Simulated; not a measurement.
**ThB4Mo: field gradients at two levels of theory**

Cell: a COD entry whose atoms were relaxed with PBE, the cell held.

Space group Cmmm (No. 65); a = 7.4810, b = 9.6580, c = 3.7710 Å.

| site | Wyckoff | site symmetry | x | y | z |
| --- | --- | --- | --- | --- | --- |
| Th | 4i | m2m | 0.5000 | 0.8017 | 0.0000 |
| B3 | 4h | 2mm | 0.3716 | 0.0000 | 0.5000 |
| B5 | 4j | m2m | 0.5000 | 0.5897 | 0.5000 |
| B7 | 8q | ..m | 0.2213 | 0.1558 | 0.5000 |
| Mo | 4g | 2mm | 0.1717 | 0.0000 | 0.0000 |

One atom of each set is listed; the run and its k-mesh use a cell of 12 atoms with edges of 6.11, 6.11, 3.77 Å.

First run. Computed with an electronic-structure code: DFT, PBE, plane waves and PAW, scalar-relativistic, 420 eV cutoff, Γ-centred 6×6×9 k-points, Fermi–Dirac smearing 0.05 eV.

```json
{"site": "Th", "V_zz (10²¹ V/m²)": "-9.98", "η": "0.93"}
{"site": "B3", "V_zz (10²¹ V/m²)": "0.35", "η": "0.79"}
{"site": "B5", "V_zz (10²¹ V/m²)": "0.56", "η": "0.24"}
{"site": "B7", "V_zz (10²¹ V/m²)": "-0.38", "η": "0.06"}
{"site": "Mo", "V_zz (10²¹ V/m²)": "-2.23", "η": "0.40"}
```

Second run. The same atoms and settings, except that spin–orbit coupling is included (fully relativistic PAW files).

Task: What does the second run give?

Result: 

| site | V_zz | η | change of V_zz |
| --- | --- | --- | --- |
| Th | 10.82 | 0.97 | – |
| B3 | 0.35 | 0.74 | 0.00 |
| B5 | 0.57 | 0.24 | +0.01 |
| B7 | -0.38 | 0.09 | 0.00 |
| Mo | -2.22 | 0.36 | +0.01 |

The largest change of V_zz along a kept axis is on Mo, from -2.23 to -2.22. The whole tensor moves most on Th, by 1.22 along its most changed direction. On Th the largest principal value lies along another axis in the second run, so the two V_zz can't be compared directly.

With no gap above 0.1 eV, as in a metal, the gradients converge slowly in k; expect changes of a tenth or more on a denser mesh.

Cost: of two timed runs behind this (inputs of 12 atoms), the shorter took 2.8 min of wall time and the longer 7.2 min, on one thread of Arm Neoverse V1. Launch command: `dft run input.yaml --threads 1 --pin off --max-ram 3072MiB --backend cpu --events-out ev --progress --plain --runs-dir out`. The hosts were shared with other jobs. The program was a development build.
